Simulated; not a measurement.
SnSe: strain energy, fitted

SnSe, Fm-3m, a = 6.062 Å. This isn't the usual stable structure of the compound. The program: PBE, PAW, 420 eV, Γ-centred 8×8×6 mesh on 4 atoms, Gaussian smearing 0.02 eV; no spin polarisation. Series: shear of c along a, cell held, atoms fixed by symmetry; x is the strain in per cent (engineering shear). The axes a, b, c are those of the computed cell (4.286, 4.286, 6.062 Å), along [1 1 0], [-1 1 0], [0 0 1] of the cell named above. y is the free energy over the unstrained cell, V0 = 27.840 Å³/atom. Symmetry makes y even in x.

| x (%) | y (meV/atom) |
| --- | --- |
| 0.0 | 0.00 |
| 1.5 | 0.37 |
| 3.0 | 1.46 |
| 4.5 | ? |
| 6.0 | 5.82 |
| 9.0 | 12.74 |

Question: Fit y = c2 x² + c4 x⁴ to the other rows, turn c2 into a modulus, and predict the missing energy.

Answer: Least squares on the rows shown. y = 0.1648 x² − 9.312×10⁻⁵ x⁴. In eV per unit strain² c2 is 1.648; this is the shear stiffness (E = ½ C V0 γ²): 2 × 1.648 × 160.2 / (27.840) = 19.0 GPa. At x = 4.5 the fit asked for gives 3.30 meV/atom. The run gave 3.28 meV/atom, so the fit is 0.02 meV/atom too high, a small miss on the scale of the series.

Where the gap has closed, the smearing of 0.02 eV or less is narrow for a metal on this mesh.

Closed-shell ions balance this formula, and semilocal functionals make gaps too small, so «metal» can mean here that the functional has closed a real gap.

Timing: 7 of the runs behind this (inputs of 4 atoms) took 14 to 95 s of wall time each (median 29 s), on one thread of Arm Neoverse V2. Launch command: `dft run input.yaml --threads 1 --pin off --max-ram 2560MiB --backend cpu --events-out ev --progress --plain --runs-dir out`. The hosts were shared with other jobs. The program was a development build.
